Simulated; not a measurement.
# Gd on a Ti site in BaTiO3, calculated

Computed with a plane-wave PAW code (scalar-relativistic, PAW set soft_2): PBEsol, collinear spin, 420 eV cutoff, k-mesh 2×2×2 shifted by half a step.

The relaxed host crystal (Kohn–Sham gap 2.14 eV):

```
Ba Ti O
1.0
     3.94992    0.00000    0.00000
     0.00000    2.82845    2.83866
     0.00000   -2.82845    2.83866
Ba Ti O
1 1 3
Direct
  0.00000 0.00363 0.00363
  0.50000 0.51648 0.51648
  0.50000 0.98148 0.49032
  0.50000 0.49032 0.98148
  0.00000 0.48799 0.48799
```

Supercell of 30 atoms, rows of the matrix [[-1,-1,-1],[1,-1,-1],[0,-2,1]] times the cell vectors; Gd on a Ti site at (0.500, 0.516, 0.516) in fractions of the cell above. Atoms are relaxed at the host's cell. The cell loses 1 of its 6 Ti, so this is a heavily doped crystal.

Distances from the Gd atom (Å), by shell of the perfect crystal:

```
shell  perfect crystal  relaxed, charge 0
  2 O             1.87               2.18
  2 O             1.98               2.10
  2 O             2.15               2.18
```

```csv
charge,moment of the cell (μB),moment on Gd (μB),4f electrons on Gd,gap of the cell on the mesh (eV),carriers
0,6.00,6.49,7.1,0.00,in a band of the host or near its edge
```

On this mesh the host's own supercell has a gap of 2.32 eV.

At charge 0 a carrier lies in a band of the host or at its edge (levels aligned by the semicore states), so it isn't shown to be bound to the defect (semilocal functionals spread carriers too far and can miss a bound one), and no level is taken from that state.

No formation energy is given, since the neutral cell holds a carrier in a band.

Caveats: Gd without a U keeps its half-filled shell, but its 4f levels lie too near the Fermi level; open f or d shells may hold a state above the lowest; semilocal functionals make gaps too small, which shifts levels too; small supercell, so energies and levels can be off by tenths of an eV; the atoms kept the symmetry of the start, so a distorted state could lie lower.

Cost: 5 of the runs behind this took 2 to 58 s of wall time each (median 11 s), on 8 threads of Intel Xeon Platinum 8581C (Emerald Rapids). Among them: PBEsol single point (30 atoms), 2 s; PBEsol cell relaxation (5 atoms), 11 s; PBEsol phonon run, 20 s; PBEsol relaxation (30 atoms), 58 s. Launch command: `dft run input.yaml --threads 8 --pin off --max-ram 16384MiB --backend cpu --events-out ev --progress --plain --runs-dir out`. Each time covers all that its run computed. The machines were shared with other jobs. The program was a development build.
